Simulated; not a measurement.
# Bands of Ca3BiN

```
Ca Bi N
1.0
     4.90035    0.00000    0.00000
     0.00000    4.90035    0.00000
     0.00000    0.00000    4.90035
Ca Bi N
3 1 1
Direct
  0.50000 0.00000 0.50000
  0.00000 0.50000 0.50000
  0.50000 0.50000 0.00000
  0.00000 0.00000 0.00000
  0.50000 0.50000 0.50000
```

Atom numbers follow the list: Ca1, Ca2, Ca3, Bi4, N5.

Structure from Materials Project entry mp-31149 (possibly hypothetical), not relaxed further.

Spin–orbit coupling is left out, though it moves levels of the heavy atoms by tenths of an eV or more.

All numbers below come from DFT, PBEsol, all-electron LAPW, scalar-relativistic.

Sampling and basis: a Γ-centred 5×5×5 k mesh, Fermi–Dirac smearing of 0.01 eV, basis error target 1 meV/atom, no spin polarisation.

Points in fractions of the reciprocal vectors of this cell: Γ (0, 0, 0), X (0, 0.5, 0), M (0.5, 0.5, 0), R (0.5, 0.5, 0.5). The path joins them by straight lines in the order Γ–X–M–Γ–R–X–R–M; legs that retrace an earlier one aren't tabulated. Energies are in eV from the top of the valence band.

(1) Metal or insulator at this level of theory?

(2) Tabulate bands 43 to 49, counted from the lowest band of the run, along the path.

Results:

(1) An insulator or semiconductor: gap 0.37 eV, direct at Γ (so small a gap may close at points that the mesh and path miss).

(2) 
| k (1/Å) | point | band 43 | band 44 | band 45 | band 46 | band 47 | band 48 | band 49 |
| --- | --- | --- | --- | --- | --- | --- | --- | --- |
| 0.00 | Γ | -1.52 | 0.00 | 0.00 | 0.00 | 0.37 | 0.37 | 0.89 |
| 0.09 |  | -1.52 | -0.37 | -0.09 | -0.09 | 0.40 | 0.54 | 1.23 |
| 0.18 |  | -1.51 | -0.85 | -0.30 | -0.30 | 0.51 | 0.73 | 1.57 |
| 0.27 |  | -1.50 | -1.28 | -0.54 | -0.54 | 0.68 | 0.96 | 1.65 |
| 0.37 |  | -1.47 | -1.47 | -0.76 | -0.76 | 0.89 | 1.23 | 1.75 |
| 0.46 |  | -1.43 | -1.43 | -0.96 | -0.96 | 1.13 | 1.52 | 1.87 |
| 0.55 |  | -1.36 | -1.36 | -1.13 | -1.13 | 1.32 | 1.80 | 1.96 |
| 0.64 | X | -1.27 | -1.27 | -1.25 | -1.25 | 1.40 | 1.94 | 2.00 |
| 0.73 |  | -1.29 | -1.29 | -1.28 | -1.26 | 1.46 | 2.02 | 2.03 |
| 0.82 |  | -1.39 | -1.34 | -1.29 | -1.29 | 1.61 | 2.12 | 2.25 |
| 0.92 |  | -1.51 | -1.40 | -1.34 | -1.32 | 1.81 | 2.24 | 2.56 |
| 1.01 |  | -1.58 | -1.46 | -1.39 | -1.34 | 2.06 | 2.38 | 2.74 |
| 1.10 |  | -1.60 | -1.51 | -1.44 | -1.37 | 2.34 | 2.38 | 2.51 |
| 1.19 |  | -1.58 | -1.55 | -1.47 | -1.38 | 2.13 | 2.61 | 2.64 |
| 1.28 | M | -1.56 | -1.56 | -1.48 | -1.39 | 2.03 | 2.65 | 2.65 |
| 1.41 |  | -1.61 | -1.51 | -1.46 | -1.37 | 2.20 | 2.51 | 2.57 |
| 1.54 |  | -1.69 | -1.46 | -1.37 | -1.28 | 1.99 | 2.36 | 2.48 |
| 1.67 |  | -1.70 | -1.47 | -1.15 | -1.09 | 1.52 | 2.11 | 2.27 |
| 1.80 |  | -1.57 | -1.49 | -0.87 | -0.82 | 1.09 | 1.87 | 1.90 |
| 1.93 |  | -1.51 | -1.22 | -0.56 | -0.50 | 0.73 | 1.42 | 1.57 |
| 2.06 |  | -1.52 | -0.56 | -0.25 | -0.17 | 0.49 | 0.77 | 1.27 |
| 2.19 | Γ | -1.52 | 0.00 | 0.00 | 0.00 | 0.37 | 0.37 | 0.89 |
| 2.35 |  | -1.56 | -0.73 | -0.30 | -0.30 | 0.75 | 0.75 | 1.30 |
| 2.51 |  | -1.91 | -1.32 | -0.71 | -0.71 | 1.27 | 1.27 | 1.69 |
| 2.66 |  | -2.33 | -1.44 | -1.12 | -1.12 | 1.76 | 1.76 | 2.19 |
| 2.82 |  | -2.55 | -1.53 | -1.50 | -1.50 | 2.19 | 2.19 | 2.57 |
| 2.98 |  | -2.67 | -1.81 | -1.81 | -1.68 | 2.29 | 2.29 | 2.29 |
| 3.14 |  | -2.73 | -2.01 | -2.01 | -1.92 | 2.06 | 2.08 | 2.08 |
| 3.30 | R | -2.74 | -2.08 | -2.08 | -2.08 | 1.98 | 1.98 | 1.98 |
| 3.43 |  | -2.67 | -2.06 | -2.00 | -1.98 | 2.03 | 2.05 | 2.06 |
| 3.56 |  | -2.49 | -1.98 | -1.82 | -1.78 | 2.15 | 2.24 | 2.25 |
| 3.69 |  | -2.21 | -1.85 | -1.62 | -1.58 | 2.29 | 2.47 | 2.53 |
| 3.82 |  | -1.88 | -1.69 | -1.46 | -1.41 | 2.29 | 2.31 | 2.64 |
| 3.95 |  | -1.57 | -1.50 | -1.34 | -1.30 | 1.86 | 2.20 | 2.44 |
| 4.08 |  | -1.34 | -1.33 | -1.27 | -1.26 | 1.53 | 2.06 | 2.09 |
| 4.21 | X | -1.27 | -1.27 | -1.25 | -1.25 | 1.40 | 1.94 | 2.00 |
| 5.11 | R | -2.74 | -2.08 | -2.08 | -2.08 | 1.98 | 1.98 | 1.98 |
| 5.20 |  | -2.68 | -2.05 | -2.04 | -2.04 | 1.99 | 2.02 | 2.02 |
| 5.30 |  | -2.53 | -1.97 | -1.94 | -1.94 | 2.03 | 2.13 | 2.13 |
| 5.39 |  | -2.30 | -1.84 | -1.83 | -1.83 | 2.08 | 2.28 | 2.28 |
| 5.48 |  | -2.02 | -1.72 | -1.72 | -1.69 | 2.10 | 2.44 | 2.44 |
| 5.57 |  | -1.75 | -1.64 | -1.64 | -1.54 | 2.09 | 2.56 | 2.56 |
| 5.66 |  | -1.58 | -1.58 | -1.55 | -1.43 | 2.06 | 2.62 | 2.62 |
| 5.75 | M | -1.56 | -1.56 | -1.48 | -1.39 | 2.03 | 2.65 | 2.65 |

Timing: the run behind this (5 atoms in its input) took 19 s of wall time on 2 threads of Intel Xeon 6975P-C (Granite Rapids), with a peak memory of 0.48 GiB. The command was `dft run input.yaml --threads 2 --pin off --max-ram 6144MiB --backend cpu --events-out ev --progress --plain --runs-dir out`. The host was shared with other jobs. The program was a development build.
